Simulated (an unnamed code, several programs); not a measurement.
LiF (P6_3mc) from a database of computed structures, relaxed with r2SCAN in the unnamed code (plane waves, PAW): the symmetry is P6_3mc (No. 186, hexagonal); conventional cell a = 3.081 Å, c = 4.785 Å, 9.83 Å³ an atom. Around Li lie 4 F at 1.86–1.87 Å; around F lie 4 Li at 1.86–1.87 Å. The cell was then scaled with its shape and fractional coordinates held, which makes it stiffer than a relaxed compression. Calculated for a static, non-magnetic cell.

```
V (Å³/atom)  E (meV/atom)
      9.245          7.37
      9.540          1.79
      9.835          0.00
     10.425          5.75
```

(1) Pass a cubic E = c₀ + c₁u + c₂u² + c₃u³, with u = V − 9.761 Å³, through these points.

(2) Where is the minimum, and what bulk modulus follows?

(3) Predict the energy and the pressure at the withheld volume, 10.130 Å³.

Answers

(1) c₀ = 0.12, c₁ = -3.064, c₂ = 19.580, c₃ = -3.3110 (meV and Å³).

(2) dE/du = 0 at u = +0.080, so V₀ = 9.84 Å³. B = V₀ d²E/dV² = 9.84 × (2c₂ + 6c₃u) = 9.84 × 37.574 = 370 meV/Å³, and 1 meV/Å³ is 0.16022 GPa: 59 GPa. A third-order Birch-Murnaghan fit to all five points gives 9.84 Å³ and 59 GPa.

(3) With u = +0.369: E ≈ 1.49 meV and P = −dE/dV ≈ -1.61 GPa. The run gives 1.48 meV and, from its stress, -1.60 GPa.

Run times: 5 of the runs behind this (r2SCAN single point; inputs of 4 atoms) needed 2.3 to 2.4 s of wall time each (median 2.3 s), on 2 threads of Arm Neoverse V1. Launch command: `dft run input.yaml --threads 2 --pin off --max-ram 2764MiB --backend cpu --events-out ev --progress --plain --runs-dir out`. The hosts were shared with other jobs. The unnamed code was a development build.
